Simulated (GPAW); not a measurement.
The system is Si.

```
CELL_PARAMETERS angstrom
0.00000 2.72185 2.72185
2.72185 0.00000 2.72185
2.72185 2.72185 0.00000
ATOMIC_POSITIONS crystal
Si 0.50000 0.50000 0.50000
Si 0.75000 0.75000 0.75000
```

Base run:

```yaml
Program: GPAW 26.7.0
Functional: GLLB-SC
Potentials_or_basis: the program's PAW data sets (release 1.2.1) made for this functional
Cutoff: 450 eV
Basis: pw
k_mesh: 7 × 7 × 7
Occupations: fermi-dirac, width 0.001 eV
Spin: no spin polarisation
```

Its results: band gap on the k mesh, kohn-sham part alone 0.72 eV, indirect (least direct gap 2.71 eV); electronic dielectric tensor (diagonal) 10.98.

**Question.** After a change of settings the same cell gave: band gap on the k mesh 0.64 eV, indirect (least direct gap 2.56 eV); electronic dielectric tensor (diagonal) 11.68. Which change was it?
A. functional from GLLB-SC to RPBE
B. functional from GLLB-SC to LDA
C. functional from GLLB-SC to PBEsol; potentials or basis from the program's PAW data sets (release 1.2.1) made for this functional to PAW data sets generated in the run's folder for this functional

**Answer.** A.

Caveats: the long-wavelength limit can be off by a per cent or two; an odd mesh through Γ misses points on the zone boundary, where band edges often lie; a model potential gives levels but no total energy (some runs); response on these states lacks terms of the Hamiltonian (some runs); the gap is small at this level, which inflates the dielectric constant (some runs).

Cost: 6 timed runs behind this (inputs of 2 atoms) took 51 to 54 s of wall time each (median 54 s), on one thread of Intel Xeon Platinum 8581C (Emerald Rapids). The hosts were shared with other jobs.
